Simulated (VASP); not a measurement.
Input of a VASP 6.6.1 run:

POSCAR

```
GaS
1.0
    3.5877716479     -0.0000000000      0.0000000000
   -1.7938858239      3.1071013875      0.0000000000
    0.0000000000      0.0000000000     30.4000000000
  S               Ga
     4     4
Direct
     0.3333333300000021    0.6666666699999979    0.2962212404455522
     0.3333333300000021    0.6666666699999979    0.4487662662083994
     0.6666666699999979    0.3333333300000021    0.5512337337916006
     0.6666666699999979    0.3333333300000021    0.7037787595544407
     0.6666666699999979    0.3333333300000021    0.3322481120036022
     0.6666666699999979    0.3333333300000021    0.4128696539029565
     0.3333333300000021    0.6666666699999979    0.5871303460970435
     0.3333333300000021    0.6666666699999979    0.6677518879963978
```

File INCAR.step1:

```
  PREC = Accurate
  ENCUT = 600
  EDIFF = 1E-8
  ISMEAR = 0
  SIGMA = 0.03
  LREAL = F
  LASPH = T
  NELM = 80
  ALGO = Normal
  ISIF = 2
  LWAVE = F
  LCHARG = F
  GGA = PE
  IVDW = 12
  LATTICE_CONSTRAINTS = .TRUE. .TRUE. .FALSE.
  KPAR = 4
  IBRION = 2
  NSW = 40
  EDIFFG = -0.002
```

INCAR.step2

```
  PREC = Accurate
  ENCUT = 600
  EDIFF = 1E-8
  ISMEAR = 0
  SIGMA = 0.03
  LREAL = F
  LASPH = T
  NELM = 80
  ALGO = Normal
  ISIF = 2
  LWAVE = F
  LCHARG = F
  GGA = PE
  IVDW = 12
  LATTICE_CONSTRAINTS = .TRUE. .TRUE. .FALSE.
  KPAR = 4
  IBRION = 6
  NFREE = 2
  POTIM = 0.015
  NSW = 1
```

File KPOINTS:

```
regular mesh
0
Gamma
  12 12 1
```

Potentials or basis: VASP PAW PBE potentials, release 64 (S, Ga_d).

Command:

```sh
$ cat potpaw_PBE.64/S/POTCAR potpaw_PBE.64/Ga_d/POTCAR > POTCAR
$ cp INCAR.step1 INCAR
$ mpirun -np 4 vasp_std > vasp.out
$ cp CONTCAR POSCAR
$ cp INCAR.step2 INCAR
$ mpirun -np 4 vasp_std > vasp.out
```

(1) Estimate the highest phonon frequency at Γ, LO-TO splitting left out.

(2) What does it give for the dispersion energy per atom?

Answers

(1) 358 cm⁻¹.

(2) -0.241 eV.

Cost: the PBE+D3(BJ) phonon run behind this took 60 min of wall time on 4 MPI ranks of Intel Xeon 6975P-C (Granite Rapids). The host was shared with other jobs.
